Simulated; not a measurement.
The system is CuO.

```
Cu O
1.0
     0.00000    2.11656    2.11656
     2.11656    0.00000    2.11656
     2.11656    2.11656    0.00000
Cu O
1 1
Direct
  0.02950 0.02810 0.90803
  0.47050 0.47190 0.59197
```

The cell comes from a database or a generator and needn't be the stable form of this composition.

```yaml
Program: an electronic-structure code
Task: relaxation of cell and atoms
Functional: PBEsol
Potentials_or_basis: built-in PAW
Cutoff: "420 eV (not typed: the program's choice for these potentials)"
k_mesh: 11 × 11 × 11
Occupations: fermi-dirac, width 0.05 eV
Spin: no spin polarisation
Hubbard_terms: Cu d U = 5.3 eV
```

At the start: volume 9.48 Å³/atom.

Problem. Where does the relaxation end?

Solution. It ends after 10 steps and the volume is 9.23 Å³/atom (-2.7 %); space group Fm-3m (No. 225, to 0.05 Å).

The path:
| step | energy change (eV) | largest force (eV/Å) | volume (Å³) |
| --- | --- | --- | --- |
| 1 | 0.0000 | 1.1212 | 18.96 |
| 2 | -0.0547 | 1.0951 | 19.24 |
| 3 | -0.2462 | 0.9896 | 19.51 |
| 4 | -0.4520 | 0.0211 | 18.45 |
| 5 | -0.4571 | 0.0023 | 18.48 |
| 6 | -0.4576 | 0.0005 | 18.46 |
| 7 | -0.4576 | 0.0001 | 18.46 |
| 8 | -0.4553 | 0.0001 | 18.46 |
| 9 | -0.4554 | 0.0001 | 18.45 |
| 10 | -0.4553 | 0.0001 | 18.45 |

Final structure:
```
Cu O
1.0
     0.00000    2.09731    2.09726
     2.09744    0.00000    2.09726
     2.09744    2.09731    0.00000
Cu O
1 1
Cartesian
  2.0974 2.0973 0.0000
  2.0974 2.0973 2.0973
```

Caveat: the electronic state changed during the relaxation; the plane-wave basis is chosen anew once the cell has moved, so the energies of steps on either side of that aren't comparable; the pressure holds a Pulay correction of +0.9 GPa for the finite cutoff; an odd number of electrons without spin polarisation forces a metal; a magnetic or distorted state may lie lower; the run has no spin polarisation; U without spin polarisation on a metal has little footing; the PAW data sets come from PBE, with cores solved anew for the run's functional, which leaves a small shift of forces and pressure.

Run time: the PBEsol+U cell relaxation behind this (2 atoms in its input) needed 2.9 min (wall time) on 2 threads of Arm Neoverse V1, with a peak memory of 0.65 GiB. Launch command: `dft run input.yaml --threads 2 --pin off --max-ram 5632MiB --backend cpu --events-out ev --progress --plain --runs-dir out`. The host was shared, and the program was a development build.
